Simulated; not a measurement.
ZrPbO3: energy along a strain

ZrPbO3, Amm2, a = 4.116 Å, b = 5.861 Å, c = 5.995 Å. The structure is a COD entry; whether it is the stable form wasn't checked. The program: PBEsol, PAW, 420 eV, Γ-centred 6×6×6 mesh on 5 atoms, Gaussian smearing 0.05 eV; no spin polarisation. Cell vectors (Å): 4.116 0.000 0.000; 0.000 2.930 2.997; 0.000 -2.930 2.997. The cell is strained by x per cent times the pattern (0 0 0 0 0 1) in the order xx yy zz yz xz xy (engineering shears), with fractional coordinates held. y is the free energy over the start, V0 = 14.462 Å³/atom. Symmetry makes y even in x.

```
x (%) y (meV/atom)
-6.00             ?
-3.00          2.81
 0.00          0.00
 0.75          0.17
 1.50          0.70
 2.25          1.58
 3.75          4.41
 4.50          6.37
 5.25          8.69
```

**Question.** Fit y = c2 x² + c4 x⁴ to the other rows, get the stiffness along the pattern, and predict the missing energy.

**Answer.** Least squares on the rows shown. y = 0.3115 x² + 0.0001409 x⁴. The clamped-ion stiffness p·C·p = 2 × 3.115 eV × 160.2 / 14.462 Å³ = 69 GPa, which is C66 in these axes. At x = -6.00 the fit asked for gives 11.40 meV/atom. The run gave 11.33 meV/atom, so the fit is 0.07 meV/atom too high, a small miss on the scale of the series.

Spin–orbit coupling is left out, which can shift energies with elements as heavy as these.

Cost: 9 runs of about 1.6 core-minutes in all, on Arm Neoverse V2 (shared hosts).